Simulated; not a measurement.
# K4ZnAs2: the band gap up the ladder of functionals

One table from this session's results is given with a row withheld; the runs are named, their logs left out.

Program: an electronic-structure code. PAW datasets, plane waves. Computed at 0 K without zero-point motion; spin polarisation is off.

**The system as given**

The cell was relaxed beforehand with r2SCAN.

The symmetry is R-3m (No. 166, trigonal); a = 5.736 Å, c = 26.857 Å in the conventional setting, 36.44 Å³ an atom. Around K lie 4 As at 3.31–3.48 Å; around K lie 3 As at 3.44 Å and 3 Zn at 3.57 Å and 3 K at 3.87 Å; around Zn lie 2 As at 2.29 Å; around As lie 1 Zn at 2.29 Å and 1 K at 3.31 Å.

The structure in full:

```xyz
7
Lattice="2.8679 1.6558 8.9523 -2.8679 1.6558 8.9523 0.0000 -3.3115 8.9523" Properties=species:S:1:pos:R:3 pbc="T T T"
K     0.0000    0.0000    5.5976
K     0.0000    0.0000   21.2591
K     0.0000    0.0000   10.2986
K     0.0000    0.0000   16.5582
Zn    0.0000    0.0000    0.0000
As    0.0000    0.0000    2.2856
As    0.0000    0.0000   24.5712
```

Set-up of the first run:

input.yaml reads:

```yaml
crystal:
  lattice:
    - [2.8678830744, 1.655773065, 8.9522531803]
    - [-2.8678830744, 1.655773065, 8.9522531803]
    - [0.0, -3.31154613, 8.9522531803]
  atoms:
    - { symbol: K, position: [0.2084246067, 0.2084246067, 0.2084246067] }
    - { symbol: K, position: [0.7915753933, 0.7915753933, 0.7915753933] }
    - { symbol: K, position: [0.3834640816, 0.3834640816, 0.3834640816] }
    - { symbol: K, position: [0.6165359184, 0.6165359184, 0.6165359184] }
    - { symbol: Zn, position: [0.0, 0.0, 0.0] }
    - { symbol: As, position: [0.0851023831, 0.0851023831, 0.0851023831] }
    - { symbol: As, position: [0.9148976169, 0.9148976169, 0.9148976169] }
kpoints:
  mp_grid: { grid: [6, 6, 6] }
  band_path:
    path:
      - [[0.0, 0.0, 0.0], [0.5, 0.5, 0.5], [0.810527515244, 0.189472484756, 0.5]]
      - [[0.5, -0.189472484756, 0.189472484756], [0.5, 0.0, 0.0], [0.0, 0.0, 0.0], [0.344736242378, -0.344736242378, 0.0]]
      - [[0.655263757622, 0.0, 0.344736242378], [0.5, 0.0, 0.5], [0.0, 0.0, 0.0]]
    npoints: 10
hamiltonian:
  xc: pbe
scf:
  occupations: { method: fermi_dirac, width: 0.02 }
  n_extra_bands: 5
output:
  forces: true
  stress: true
  eigenvalues: true
```

Steps of the session up to this table: Band structure with PBE; r2SCAN; HSE06 at the same geometry; PBE+SOC at the same geometry; One-shot GW from PBE; PBE0.

One of the session's tables, all rows but one given; the rest of the session is left out.

```
  level  gap (eV)
    PBE      0.78
 r2SCAN         ?
  HSE06      1.38
PBE+SOC      0.77
   PBE0      2.00
```

Q: Estimate the row for r2SCAN from the others.

As computed: gap (eV): 1.13. In the column «gap (eV)» it lies between PBE (0.78) and HSE06 (1.38).

Meshes: PBE 6×6×6, r2SCAN 6×6×6, HSE06 4×4×4, PBE+SOC 6×6×6, PBE0 4×4×4

The gap runs from 0.77 eV (PBE+SOC) to 2.00 eV (PBE0). PBE reaches 57 % of the HSE06 value, and r2SCAN 82 %. PBE0 lies 0.62 eV above HSE06, which differs from it by screening the long-range exchange. The levels disagree on whether the gap is direct.

Caveats from the session: Warnings in the runs' records: stress exchange threshold loose, stress scf threshold loose, eigensolver not converged.
